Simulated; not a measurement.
# Nb3SnS6: gradients and densities at the nuclei, part 3 of 3

Aim: the electric field gradients, contact densities and, where there is spin, contact fields at the nuclei of Nb3SnS6, and how far they depend on positions and on the level of theory. The cell is a computed entry of the Materials Project. Planned: a single point, then r2SCAN, then PBE, rigid cores.

DFT, PBE, plane-wave PAW, default files, scalar-relativistic, as far as a step names no other. The steps go on from the part before.

**4. Cores kept from responding**

Contents of input.yaml:

```yaml
crystal:
  lattice:
    - [5.8501732363, 0.0, 0.0]
    - [-2.9250866182, 5.0663986392, 0.0]
    - [0.0, 0.0, 14.45335667]
  atoms:
    - { symbol: Nb, position: [0.3333333333, 0.6666666667, 0.99893401] }
    - { symbol: Nb, position: [0.0, 0.0, 0.0] }
    - { symbol: Nb, position: [0.6666666667, 0.3333333333, 0.00106599] }
    - { symbol: Nb, position: [0.3333333333, 0.6666666667, 0.50106599] }
    - { symbol: Nb, position: [0.0, 0.0, 0.5] }
    - { symbol: Nb, position: [0.6666666667, 0.3333333333, 0.49893401] }
    - { symbol: Sn, position: [0.3333333333, 0.6666666667, 0.25] }
    - { symbol: Sn, position: [0.6666666667, 0.3333333333, 0.75] }
    - { symbol: S, position: [0.66755061, 0.66728447, 0.39225285] }
    - { symbol: S, position: [0.66728447, 0.66755061, 0.60774715] }
    - { symbol: S, position: [0.00026614, 0.66755061, 0.89225285] }
    - { symbol: S, position: [0.66728447, 0.99973386, 0.89225285] }
    - { symbol: S, position: [0.66755061, 0.00026614, 0.10774715] }
    - { symbol: S, position: [0.33271553, 0.00026614, 0.39225285] }
    - { symbol: S, position: [0.00026614, 0.33271553, 0.60774715] }
    - { symbol: S, position: [0.33244939, 0.99973386, 0.60774715] }
    - { symbol: S, position: [0.99973386, 0.66728447, 0.10774715] }
    - { symbol: S, position: [0.33244939, 0.33271553, 0.89225285] }
    - { symbol: S, position: [0.99973386, 0.33244939, 0.39225285] }
    - { symbol: S, position: [0.33271553, 0.33244939, 0.10774715] }
kpoints:
  mp_grid: { grid: [7, 7, 3] }
scf:
  occupations: { method: fermi_dirac, width: 0.05 }
hamiltonian:
  xc: pbe
  pseudopotentials: { kind: paw, frozen_core: stored }
output:
  forces: true
  stress: true
  populations: true
  efg:
    quadrupole_moments_barn: { Nb: -0.32, Sn: -0.132, S: -0.0694 }
    contact_densities: true
```

The run is started by

```sh
$ dft run input.yaml --threads 1 --pin off --max-ram 2560MiB --backend cpu --events-out ev --progress --plain --runs-dir out
```

Output:

```text
Warning: RAYON_NUM_THREADS=1 ignored (pool sized by the plan → 1); use --threads N
Nb, Sn: output.efg is read without spin–orbit coupling, which moves field gradients at and beside such atoms by some per cent and up to a factor of two; PAW files take it under magnetization.noncollinear and magnetization.spin_orbit
Engine: dft, x86_64-unknown-linux-gnu
Pseudopotentials: kind: paw
Pseudopotential: Nb, paw, valence charge 13, recommended cutoff 420 eV (normal), Nb.paw
Pseudopotential: Sn, paw, valence charge 14, recommended cutoff 420 eV (normal), Sn.paw
Pseudopotential: S, paw, valence charge 6, recommended cutoff 420 eV (normal), S.paw
Functional definition: PBE
  parameter kappa = 0.804
  parameter beta = 0.06672455060314922
  exchange = pbe_x(kappa = kappa, mu = beta*pi^2/3)
  correlation = pbe_c(beta = beta)
Crystal: 20 atoms, lattice volume = 428.388 Å³
Basis set: ecut = 420 eV, 8341 PW (Γ), exchange–correlation on 80×80×200 points (8 copies of the dense FFT grid, shifted against one another)
Bands: 109, of which v1, the nominal top of the filled ones, is band 89 counted from 1 (88 counted from 0)
Symmetry: 12 space group operations
Space group: P6322 (ITA 182), of the structure as read, at distance tolerance 7.5e-5 Å
k-points: 16 of 147 (time reversal used)
Non-local potential: Nb, projectors of the file, l = 0: 3, l = 1: 2, l = 2: 2, l = 3: 1
Non-local potential: Sn, projectors of the file, l = 0: 2, l = 1: 2, l = 2: 2, l = 3: 2
Non-local potential: S, projectors of the file, l = 0: 2, l = 1: 2, l = 2: 2
PAW form: soft (Blöchl's): semilocal exchange-correlation on the pseudo side does not see the compensation charge
PAW one-centre angular grid: Nb, 590 points (default); XC on 64 Gauss nodes
PAW one-centre angular grid: Sn, 590 points (default); XC on 64 Gauss nodes
PAW one-centre angular grid: S, 110 points (default); XC on 64 Gauss nodes
Initial density: superposition of atomic densities (neutral atoms: chi_scale 0, normalization atom), corrected by the library's trained network
Initial wavefunctions: pseudopotential atomic-orbital guess
Functional: x = pbe(κ = 0.804, μ = 0.2195149727645171), c = pbe(β = 0.06672455060314922)
SCF iter   1: F=—  HF=-50208.284518 eV  |F-HF|=—  |Δ(HF+E_count)|=         —  Δρ=3.87e-3  dr2=5.03e-2  ethr=1.77e-3  ⟨swp⟩=6.0  Hψ=6565  notcnv=0  defer=36
preconditioner: auto → LDOS  [metal: Δε(μ)=0.005 eV  Ē_g=7.764 eV  σ=0.050 eV  W_gap=0.02  n_scr=94 (ndim 8)  ℏωp=18.8 eV  f_vac=0.087  D(μ)=6.74/eV (n_scr^D=36)  β→1.0]
SCF iter   2: F=—  HF=-50208.308582 eV  |F-HF|=—  |Δ(HF+E_count)|=   2.41e-2  Δρ=1.37e-3  dr2=3.41e-2  ethr=2.83e-5  ⟨swp⟩=2.2  Hψ=3490  notcnv=0  defer=206
SCF iter   3: F=—  HF=-50208.301760 eV  |F-HF|=—  |Δ(HF+E_count)|=   6.82e-3  Δρ=4.88e-4  dr2=2.27e-3  ethr=1.92e-5  ⟨swp⟩=2.0  Hψ=2251  notcnv=0  defer=206
SCF iter   4: F=—  HF=-50208.301643 eV  |F-HF|=—  |Δ(HF+E_count)|=   1.17e-4  Δρ=8.65e-5  dr2=3.07e-5  ethr=1.27e-6  ⟨swp⟩=2.0  Hψ=2284  notcnv=0  defer=206
SCF iter   5: F=—  HF=-50208.301662 eV  |F-HF|=—  |Δ(HF+E_count)|=   1.92e-5  Δρ=1.67e-5  dr2=1.45e-6  ethr=1.72e-8  ⟨swp⟩=2.2  Hψ=2831  notcnv=0  defer=206
SCF iter   6: F=—  HF=-50208.301662 eV  |F-HF|=—  |Δ(HF+E_count)|=   4.96e-7  Δρ=5.15e-6  dr2=1.05e-7  ethr=8.15e-10  ⟨swp⟩=2.1  Hψ=2491  notcnv=0  defer=206
SCF iter   7: F=-50208.301662 eV  HF=-50208.301662 eV  |F-HF|=2.49e-9  |Δ(HF+E_count)|=   6.47e-8  Δρ=1.41e-6  dr2=6.25e-9  ethr=5.62e-11  ⟨swp⟩=10.7  Hψ=7672  notcnv=0
SCF 1 converged in 7 iterations: F = -50208.301662 eV  dr2 = 6.25e-9
SCF converged after 7 iterations
Free energy (F): -50208.301662 eV
Harris-Foulkes:  -50208.301662 eV  (|F-HF|=2.49e-9)
Internal energy: -50208.246890 eV  (E = F + TS)
E sigma→0 (E₀):  -50208.274276 eV
Entropy (-TS):   -0.054772 eV (-2.739 meV/atom)
Fermi energy:    9.050210 eV
--- Per-component energies (eV) ---
  E_band       = -1199.230620
  E_kinetic    = 4021.321750
  E_local      = -12648.818626  (includes V_loc(G=0)·N_el)
  E_nonlocal   = 985.508163
  E_hartree    = 5183.271250
  E_xc         = -2990.085986
  E_vxc        = -2526.824791  (∫ρ·V_xc dr)
  E_paw        = -33905.708299  (= ΣΔE_a)
  E_vpaw       = -1396.961818  (= ΣTr[D̂ρ^β])
  E_aug_tail   = 0.000053  (compensation charges beyond the density's cutoff)
  E_ewald      = -10853.735195
  E_smearing   = -0.054772  (= −TS)
  E_closure    = 0.000000  (closes the sum)
  Σ components = -50208.301662   (vs F -50208.301662, Δ=0.00e0)
--- Forces (eV/Å), atoms counted from 1 ---
  atom   1  Nb     0.00000000     0.00000000     0.00771926
  atom   2  Nb     0.00000000     0.00000000     0.00000000
  atom   3  Nb     0.00000000     0.00000000    -0.00771926
  atom   4  Nb    -0.00000000    -0.00000000    -0.00771926
  atom   5  Nb    -0.00000000    -0.00000000     0.00000000
  atom   6  Nb    -0.00000000    -0.00000000     0.00771926
  atom   7  Sn     0.00000000     0.00000000    -0.00000000
  atom   8  Sn    -0.00000000    -0.00000000    -0.00000000
  atom   9  S      0.02091675     0.00791210     0.11208186
  atom  10  S     -0.00360630     0.02207049    -0.11208186
  atom  11  S      0.00360630     0.02207049     0.11208186
  atom  12  S      0.01731045    -0.01415839     0.11208186
  atom  13  S      0.01731045     0.01415839    -0.11208186
  atom  14  S     -0.01731045     0.01415839     0.11208186
  atom  15  S      0.02091675    -0.00791210    -0.11208186
  atom  16  S     -0.01731045    -0.01415839    -0.11208186
  atom  17  S     -0.02091675     0.00791210    -0.11208186
  atom  18  S     -0.02091675    -0.00791210     0.11208186
  atom  19  S     -0.00360630    -0.02207049     0.11208186
  atom  20  S      0.00360630    -0.02207049    -0.11208186
  max |Σ_I F_I| component: 4.16e-17 eV/Å
--- Stress (GPa, compression-positive) ---
       -0.472158      -0.000000      -0.000000
       -0.000000      -0.472158      -0.000000
        0.000000       0.000000       0.334367
  P = ⅓ Tr σ = -0.2033 GPa (-2.033 kbar)
--- PAW observables at the nuclei: V_zz in 10²¹ V/m², potentials from the cell's mean, atoms counted from 1 ---
  atom   1  Nb V_zz =    -3.928540   η = 0.0000   by run symmetry: allowed   C_q = +30.3973 MHz
            electrostatic potential = -6134.461340 V   contact ρ = 540903.197387 e/Å³
  atom   2  Nb V_zz =    -2.796815   η = 0.0000   by run symmetry: allowed   C_q = +21.6405 MHz
            electrostatic potential = -6134.432531 V   contact ρ = 540902.902580 e/Å³
  atom   3  Nb V_zz =    -3.928540   η = 0.0000   by run symmetry: allowed   C_q = +30.3973 MHz
            electrostatic potential = -6134.461340 V   contact ρ = 540903.197387 e/Å³
  atom   4  Nb V_zz =    -3.928540   η = 0.0000   by run symmetry: allowed   C_q = +30.3973 MHz
            electrostatic potential = -6134.461340 V   contact ρ = 540903.197387 e/Å³
  atom   5  Nb V_zz =    -2.796815   η = 0.0000   by run symmetry: allowed   C_q = +21.6405 MHz
            electrostatic potential = -6134.432531 V   contact ρ = 540902.902580 e/Å³
  atom   6  Nb V_zz =    -3.928540   η = 0.0000   by run symmetry: allowed   C_q = +30.3973 MHz
            electrostatic potential = -6134.461340 V   contact ρ = 540903.197387 e/Å³
  atom   7  Sn V_zz =    -2.116846   η = 0.0000   by run symmetry: allowed   C_q = +6.7564 MHz
            electrostatic potential = -8171.066369 V   contact ρ = 1236494.154319 e/Å³
  atom   8  Sn V_zz =    -2.116846   η = 0.0000   by run symmetry: allowed   C_q = +6.7564 MHz
            electrostatic potential = -8171.066369 V   contact ρ = 1236494.154319 e/Å³
  atom   9  S  V_zz =    +3.098238   η = 0.4789   by run symmetry: allowed   C_q = -5.1991 MHz
            electrostatic potential = -1635.261874 V   contact ρ = 19768.196739 e/Å³
  atom  10  S  V_zz =    +3.098238   η = 0.4789   by run symmetry: allowed   C_q = -5.1991 MHz
            electrostatic potential = -1635.261874 V   contact ρ = 19768.196739 e/Å³
  atom  11  S  V_zz =    +3.098238   η = 0.4789   by run symmetry: allowed   C_q = -5.1991 MHz
            electrostatic potential = -1635.261874 V   contact ρ = 19768.196739 e/Å³
  atom  12  S  V_zz =    +3.098238   η = 0.4789   by run symmetry: allowed   C_q = -5.1991 MHz
            electrostatic potential = -1635.261874 V   contact ρ = 19768.196739 e/Å³
  atom  13  S  V_zz =    +3.098238   η = 0.4789   by run symmetry: allowed   C_q = -5.1991 MHz
            electrostatic potential = -1635.261874 V   contact ρ = 19768.196739 e/Å³
  atom  14  S  V_zz =    +3.098238   η = 0.4789   by run symmetry: allowed   C_q = -5.1991 MHz
            electrostatic potential = -1635.261874 V   contact ρ = 19768.196739 e/Å³
  atom  15  S  V_zz =    +3.098238   η = 0.4789   by run symmetry: allowed   C_q = -5.1991 MHz
            electrostatic potential = -1635.261874 V   contact ρ = 19768.196739 e/Å³
  atom  16  S  V_zz =    +3.098238   η = 0.4789   by run symmetry: allowed   C_q = -5.1991 MHz
            electrostatic potential = -1635.261874 V   contact ρ = 19768.196739 e/Å³
  atom  17  S  V_zz =    +3.098238   η = 0.4789   by run symmetry: allowed   C_q = -5.1991 MHz
            electrostatic potential = -1635.261874 V   contact ρ = 19768.196739 e/Å³
  atom  18  S  V_zz =    +3.098238   η = 0.4789   by run symmetry: allowed   C_q = -5.1991 MHz
            electrostatic potential = -1635.261874 V   contact ρ = 19768.196739 e/Å³
  atom  19  S  V_zz =    +3.098238   η = 0.4789   by run symmetry: allowed   C_q = -5.1991 MHz
            electrostatic potential = -1635.261874 V   contact ρ = 19768.196739 e/Å³
  atom  20  S  V_zz =    +3.098238   η = 0.4789   by run symmetry: allowed   C_q = -5.1991 MHz
            electrostatic potential = -1635.261874 V   contact ρ = 19768.196739 e/Å³
--- Band table (eV; the first three rows and the last of 16) ---
  k-point 0: bands = ["-46.0347", "-46.0347", "-46.0009", "-46.0009", "-45.9898", "-45.9898", "-22.2237", "-22.2237", "-22.2237", "-22.2237", "-22.1806", "-22.1806", "-22.1719", "-22.1719", "-22.1719", "-22.1719", "-22.1036", "-22.1036", "-22.0833", "-22.0832", "-21.9662", "-21.9662", "-21.9662", "-21.9662", "-12.6246", "-12.6246", "-12.6246", "-12.6246", "-12.6140", "-12.6140", "-12.6140", "-12.6140", "-12.6054", "-12.6052", "-5.1656", "-5.0438", "-4.1240", "-3.9012", "-3.4458", "-3.4458", "-3.4252", "-3.4252", "-3.3012", "-3.3012", "-3.2776", "-3.2776", "1.1296", "1.8842", "3.1009", "3.7485", "3.7485", "3.8017", "3.8017", "3.9301", "4.2266", "4.4176", "4.5103", "4.5103", "4.8124", "4.8124", "4.8498", "4.9414", "4.9414", "5.0192", "5.0522", "5.0522", "5.5793", "5.8440", "6.0003", "6.1066", "6.1066", "6.2443", "6.2443", "6.3774", "6.3774", "6.4505", "6.4505", "6.8639", "6.9766", "7.2157", "7.2157", "7.2204", "7.2204", "8.7717", "9.2192", "9.2192", "9.2817", "9.2817", "9.5558", "9.9391", "10.6509", "10.6509", "10.7827", "10.8182", "10.8249", "10.8291", "10.9000", "10.9000", "11.4607", "11.4607", "11.4839", "11.4839", "11.5921", "11.5921", "11.6521", "11.6521", "12.2872", "12.2872", "12.5844"]
  k-point 1: bands = ["-46.0347", "-46.0347", "-46.0009", "-46.0009", "-45.9898", "-45.9898", "-22.2237", "-22.2237", "-22.2237", "-22.2237", "-22.1806", "-22.1806", "-22.1719", "-22.1719", "-22.1719", "-22.1719", "-22.1036", "-22.1036", "-22.0833", "-22.0833", "-21.9662", "-21.9662", "-21.9662", "-21.9662", "-12.6247", "-12.6246", "-12.6246", "-12.6246", "-12.6140", "-12.6140", "-12.6140", "-12.6140", "-12.6053", "-12.6052", "-5.1389", "-5.0786", "-4.0649", "-3.9541", "-3.4543", "-3.4459", "-3.4250", "-3.4110", "-3.3169", "-3.3014", "-3.2774", "-3.2675", "1.2744", "1.6315", "3.3595", "3.7033", "3.7237", "3.7389", "3.8158", "3.8495", "4.3036", "4.3859", "4.5634", "4.6178", "4.7307", "4.7786", "4.9179", "4.9596", "4.9700", "4.9962", "5.0296", "5.0516", "5.5630", "5.7086", "6.0516", "6.0621", "6.1443", "6.2327", "6.2668", "6.2978", "6.3617", "6.3766", "6.4566", "6.5245", "7.2136", "7.2165", "7.2191", "7.2212", "7.7460", "8.4538", "9.2246", "9.2510", "9.2632", "9.3035", "9.6893", "9.8686", "10.3339", "10.4164", "10.7904", "10.8071", "10.8281", "10.8291", "11.0838", "11.3445", "11.4660", "11.4661", "11.4772", "11.4817", "11.6120", "11.6297", "11.6392", "11.6771", "12.0420", "12.4675", "12.6481"]
  k-point 2: bands = ["-46.0331", "-46.0331", "-46.0015", "-46.0015", "-45.9908", "-45.9908", "-22.2491", "-22.2491", "-22.2396", "-22.2396", "-22.1763", "-22.1763", "-22.1402", "-22.1402", "-22.1351", "-22.1351", "-22.1056", "-22.1055", "-22.0857", "-22.0856", "-21.9886", "-21.9886", "-21.9713", "-21.9713", "-12.6247", "-12.6247", "-12.6246", "-12.6246", "-12.6141", "-12.6140", "-12.6140", "-12.6140", "-12.6053", "-12.6052", "-5.0848", "-4.9630", "-4.0908", "-3.8726", "-3.5178", "-3.4967", "-3.4792", "-3.4694", "-3.3402", "-3.3299", "-3.3019", "-3.2949", "1.1813", "1.8434", "3.1678", "3.7107", "3.7799", "3.8380", "3.9208", "3.9385", "4.0619", "4.0634", "4.3583", "4.6014", "4.6433", "4.8195", "4.8755", "4.9874", "5.1950", "5.3791", "5.4581", "5.4952", "5.6003", "5.7143", "5.8605", "6.0464", "6.0569", "6.2211", "6.3093", "6.3838", "6.4216", "6.5447", "6.6017", "6.6111", "6.9618", "7.0619", "7.0637", "7.0946", "7.3856", "8.4871", "8.9414", "9.0213", "9.0667", "9.1950", "9.4654", "9.6001", "10.5991", "10.7007", "10.8899", "10.9752", "11.0850", "11.1271", "11.1288", "11.3036", "11.3500", "11.3671", "11.4864", "11.5417", "11.5780", "11.6118", "11.6410", "11.6634", "12.2261", "12.2324", "12.5097"]
  k-point 15: bands = ["-46.0237", "-46.0237", "-46.0028", "-46.0028", "-45.9990", "-45.9990", "-22.2402", "-22.2402", "-22.2363", "-22.2363", "-22.1727", "-22.1727", "-22.1486", "-22.1486", "-22.1138", "-22.1138", "-22.1053", "-22.1053", "-22.0334", "-22.0334", "-22.0307", "-22.0307", "-22.0119", "-22.0119", "-12.6247", "-12.6247", "-12.6247", "-12.6247", "-12.6141", "-12.6140", "-12.6140", "-12.6140", "-12.6052", "-12.6052", "-4.3287", "-4.2733", "-4.0357", "-3.9815", "-3.9391", "-3.9086", "-3.6740", "-3.6133", "-3.5587", "-3.5069", "-3.5018", "-3.4610", "1.5614", "1.6146", "3.4264", "3.4634", "3.6678", "3.8017", "4.0119", "4.1449", "4.3586", "4.4491", "4.6430", "4.6801", "4.7591", "4.7764", "4.8241", "4.8357", "4.9813", "5.1017", "5.6720", "5.7871", "5.8173", "5.8900", "6.0952", "6.1209", "6.1944", "6.2314", "6.2769", "6.5414", "6.5657", "6.7658", "6.9644", "6.9865", "7.0488", "7.0660", "7.0975", "7.1185", "7.5673", "7.6518", "8.2513", "8.3242", "8.3800", "8.4373", "8.4829", "8.5182", "10.6735", "10.7823", "10.8605", "11.0666", "11.2055", "11.3303", "11.3930", "11.4246", "11.4717", "11.5455", "11.5882", "11.5936", "11.9110", "11.9593", "12.0179", "12.1580", "12.2862", "12.3237", "12.3567"]
--- Löwdin populations: 20 sites ---
  site symbol       q [e]
     0     Nb     12.6752
     1     Nb     12.6917
     2     Nb     12.6752
     3     Nb     12.6752
     4     Nb     12.6917
     5     Nb     12.6752
     6     Sn     13.4355
     7     Sn     13.4355
     8      S      6.1603
     9      S      6.1603
    10      S      6.1603
    11      S      6.1603
    12      S      6.1603
    13      S      6.1603
    14      S      6.1603
    15      S      6.1603
    16      S      6.1603
    17      S      6.1603
    18      S      6.1603
    19      S      6.1603
  spilling = 0.006298 (of n_electrons = 178.000000)
```

It took 73 s on 1 thread of Intel Xeon Platinum 8488C (Sapphire Rapids), shared host; peak memory 0.99 GiB.

State: no gap over 0.1 eV on the mesh, largest force 0.114 eV/Å, pressure -0.2 GPa.

Against step 2 (V_zz in 10²¹ V/m²):

```tsv
site	atoms	V_zz, PBE	V_zz, PBE, rigid cores	η, PBE	η, PBE, rigid cores
Nb1	1, 3, 4, …	-3.95	-3.93	0.00	0.00
Nb2	2, 5	-2.75	-2.80	0.00	0.00
Sn	7, 8	-2.28	-2.12	0.00	0.00
S	9, 10, 11, …	3.16	3.10	0.47	0.48
```

The sizes of the gradients above 0.15 moved by 1.8 % in the median, 7 % at the site that moves most (small gradients counted from 0.15; Sn, -2.28 to -2.12). With rigid cores the core electrons don't respond to the crystal's field.

**5. Spectra that follow from step 2**

³³S (I = 3/2, Q = -69.40 mb) at 16.4 T, Larmor frequency 53.7 MHz. Second-order quadrupolar shifts of the central transition; chemical shifts are not computed, so all sites share one zero.

```tsv
site	count	C_Q (MHz)	η	ν_Q (MHz)	δ_QIS (ppm)
S	12	-5.30	0.47	2.65	-262.3
```

³³S central transition, under fast magic-angle spinning:

kHz, intensity and a bar:
```
    -35.2          0 
    -33.1          8 ##
    -31.0          9 ###
    -28.9         10 ###
    -26.9         17 #####
    -24.8         34 ##########
    -22.7         39 ############
    -20.6         51 ###############
    -18.5        100 ##############################
    -16.4         78 #######################
    -14.4         72 ######################
    -12.3         78 #######################
    -10.2        100 ##############################
     -8.1         72 ######################
     -6.0         58 #################
     -3.9         50 ###############
     -1.8         34 ##########
      0.2          0
```

¹¹⁹Sn Mössbauer parameters. δ = α(ρ − ρ₀) against SnO₂, with ρ the contact density, α = 0.0988 mm s⁻¹ a₀³ and ρ₀ = 183191.44 a₀⁻³ from a line fitted to 8 measured compounds at this level (rms miss 0.12 mm/s); ΔE_Q = ½eQV_zz(1 + η²/3)^½ with Q = -0.132 b.

```tsv
site	count	ρ − ρ₀ (a₀⁻³)	δ (mm/s)	ΔE_Q (mm/s)
Sn	2	38.08	3.76	0.19
```

**6. Summary of results**

This closing draws on all 3 parts.

```
                                          quantity                                                                                                         value
                                    state (step 2)                                   no gap over 0.1 eV on the mesh, largest force 0.108 eV/Å, pressure -0.2 GPa
                  V_zz by site, step 2 (10²¹ V/m²)                                                                        Nb1 -3.95, Nb2 -2.75, Sn -2.28, S 3.16
                       largest C_Q in size, step 2                                                                                         30.6 MHz, ⁹³Nb at Nb1
         step 3 (functional r2SCAN) against step 2   8 % in the median, 16 % at the site that moves most (small gradients counted from 0.15; Sn, -2.28 to -1.92)
step 4 (cores kept from responding) against step 2  1.8 % in the median, 7 % at the site that moves most (small gradients counted from 0.15; Sn, -2.28 to -2.12)
```

In words: The largest gradient sits at Nb1 (6 S at 2.49–2.51 Å). Between PBE and r2SCAN the gradients differ by up to 16 %. Between PBE and PBE, rigid cores the gradients differ by up to 7 % at the worst site (1.8 % in the median). At 16.4 T the ³³S line of the largest coupling listed spans about 33 kHz under magic-angle spinning and 97 kHz static, from the quadrupolar part alone (no shift anisotropy). The ¹¹⁹Sn isomer shift is 3.76 mm/s against SnO₂. The run finds no gap above 0.1 eV, so the gradients can move by 10 % or more with the k-mesh. The program warns that gradients near heavy atoms lack spin–orbit coupling.
